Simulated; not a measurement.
**HfS2: the effect of Hubbard term**

HfS2:

```
CELL_PARAMETERS angstrom
3.63966 0.00000 0.00000
-1.81983 3.15204 0.00000
0.00000 0.00000 6.05556
ATOMIC_POSITIONS crystal
Hf 0.00000 0.00000 0.00000
S 0.33333 0.66667 0.23605
S 0.66667 0.33333 0.76395
```

The cell is a database's computed one.

Alike in all runs:

* Program: an electronic-structure code
* Task: density of states
* Functional: PBEsol
* Potentials or basis: all-electron LAPW, scalar-relativistic
* Cutoff: 234 eV (chosen from the basis error)
* Basis error allowed: 0.002 eV/atom
* k mesh: 8 × 8 × 5
* Occupations: fermi-dirac, width 0.05 eV
* Spin: no spin polarisation

```tsv
Hubbard term	gap on the mesh (eV)	pressure (GPa)	largest force (eV/Å)
none	1.11	-1.4	0.01
Hf d U = 2 eV	?	?	?
Hf d U = 4 eV	1.74	2.6	0.26
Hf d U = 6 eV	2.18	5.0	0.42
Hf d U = 8 eV	2.71	7.5	0.59
```

What does the run with Hubbard term Hf d U = 2 eV give?

gap on the mesh 1.39 eV; pressure 0.5 GPa; largest force 0.12 eV/Å.

Worked out: A parabola through the other rows of the gap on the mesh, of slope 0.157 eV per eV there, gives 1.38 eV, against the run's 1.39. A parabola through the other rows of the pressure, of slope 1.01 GPa per eV there, gives 0.5 GPa, against the run's 0.5. A parabola through the other rows of the largest force, of slope 0.0631 eV/Å per eV there, gives 0.13 eV/Å, against the run's 0.12.

Caveats: spin-orbit coupling is left out, which moves the levels of the heavy elements; an odd mesh through Γ misses points on the zone boundary, where band edges often lie; this functional lacks dispersion, which binds the layers, so the pressure and a relaxed spacing across them are unreliable; U is the effective U less J, on atomic orbitals that reach past the spheres (some runs).

Cost: 5 timed runs behind this (inputs of 3 atoms) needed 24 to 28 s of wall time each (median 27 s), on 2 threads of Intel Xeon at 2.5 GHz (Skylake/Cascade Lake). Launch command: `dft run input.yaml --threads 2 --pin off --max-ram 8192MiB --backend cpu --events-out ev --progress --plain --runs-dir out`. The hosts were shared, and the program was a development build.
